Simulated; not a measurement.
## BaCu2S2 — ⁶⁵Cu nuclear quadrupole resonance

Cell: a measured structure from the Crystallography Open Database (COD), ions relaxed with PBE at fixed cell.

```cif
data_BaCu2S2
_symmetry_space_group_name_H-M 'Pnma'
_symmetry_Int_Tables_number 62
_cell_length_a 9.2458
_cell_length_b 4.0389
_cell_length_c 10.3523
_cell_angle_alpha 90.000
_cell_angle_beta 90.000
_cell_angle_gamma 90.000
loop_
_atom_site_label
_atom_site_type_symbol
_atom_site_symmetry_multiplicity
_atom_site_Wyckoff_symbol
_atom_site_fract_x
_atom_site_fract_y
_atom_site_fract_z
Ba Ba 4 c 0.2408 0.7500 0.6758
Cu5 Cu 4 c 0.0564 0.7500 0.3860
Cu9 Cu 4 c 0.5831 0.7501 0.5441
S13 S 4 c 0.5200 0.2500 0.6674
S17 S 4 c 0.1569 0.2500 0.4591
```

One atom of each set is listed; the run and its k-mesh use a cell of 20 atoms with edges of 9.25, 10.35, 4.04 Å.

Method: Kohn–Sham DFT, PBE, plane waves and PAW, scalar-relativistic, 420 eV cutoff, Γ-centred 3×3×7 k-points, Fermi–Dirac smearing 0.02 eV.

⁶⁵Cu: I = 3/2, Q = -204.0 mb (year-2017 value). Static lattice, zero field.

**Question.** Predict the zero-field ⁶⁵Cu lines of each site.

**Answer.** For I = 3/2 there is one line, ν = (|C_Q|/2)(1 + η²/3)^½.

```tsv
site	atoms	V_zz (10²¹ V/m²)	C_Q (MHz)	η	line frequencies (MHz)
Cu5	4	-2.41	11.9	0.78	6.53
Cu9	4	0.91	-4.49	0.97	2.57
```

**Question.** And for Cu-63 (I = 3/2, Q = -220.0 mb) on Cu5?

**Answer.** C_Q scales with Q to 12.8 MHz, with lines at 7.04 MHz.

With a gap of 0.9 eV on this mesh, small gradients can still move by 0.1 × 10²¹ V/m² or more as the k-mesh gets denser.

Run time: the run behind this (20 atoms in its input) took 6.6 min of wall time on one thread of Intel Xeon Platinum 8259CL (Skylake/Cascade Lake), with a peak memory of 1.3 GiB. Command: `dft run input.yaml --threads 1 --pin off --max-ram 3072MiB --backend cpu --events-out ev --progress --plain --runs-dir out`. The host was shared, and the program was a development build.
